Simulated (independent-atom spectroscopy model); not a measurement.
Simulated survey. Each area is atoms × Dirac-Hartree-Slater cross section × dipole angular factor (unpolarised light) × TPP-2M mean free path, with flat transmission and tabulated elemental binding energies, so there are no chemical shifts. The TPP-2M gap parameter is set to 0, which shortens the paths if the solid is an insulator. Listed are full shells bound by more than 14 eV, with kinetic energy above 150 eV and area above 1 % of the strongest (a doublet is listed only if both partners pass the cuts on binding and kinetic energy, and then whole if its stronger partner passes 1 %); Auger lines and the 2s levels of N, O and F are left out, and shallow levels are bands in real solids. Conditions: photon energy 1486.7 eV, 54.7° between source and analyser; density 10 g/cm³.

Task: Which composition gives this spectrum?

| binding energy (eV) | relative intensity |
| --- | --- |
| 22.6 | 3.5 |
| 28.7 | 1.7 |
| 45.6 | 1.8 |
| 66.2 | 18.5 |
| 68.0 | 9.6 |
| 110.8 | 11.1 |
| 150.5 | 66.1 |
| 284.1 | 22.7 |
| 322.4 | 10.2 |
| 396.0 | 8.2 |
| 852.7 | 100.0 |
| 870.0 | 50.7 |
| 1008.6 | 30.4 |
| 1241.1 | 96.4 |
| 1276.9 | 61.6 |

In this model the signal per atom, relative to the largest, is 1.00 for the peak at 1241.1, 0.519 for the peak at 852.7.

A. Tb₂Ni₇
B. Tb₃Ni
C. TbNi₂
D. TbNi

Result: C. Assignments: 22.6 Tb 5p3/2, 28.7 Tb 5p1/2, 45.6 Tb 5s, 66.2 Ni 3p3/2, 68.0 Ni 3p1/2, 110.8 Ni 3s, 150.5 Tb 4d, 284.1 Tb 4p3/2, 322.4 Tb 4p1/2, 396.0 Tb 4s, 852.7 Ni 2p3/2, 870.0 Ni 2p1/2, 1008.6 Ni 2s, 1241.1 Tb 3d5/2, 1276.9 Tb 3d3/2. Intensity over signal per atom gives Tb 96.4/1.00 ≈ 96, Ni 100.0/0.519 ≈ 190, in the ratio 1 : 2.
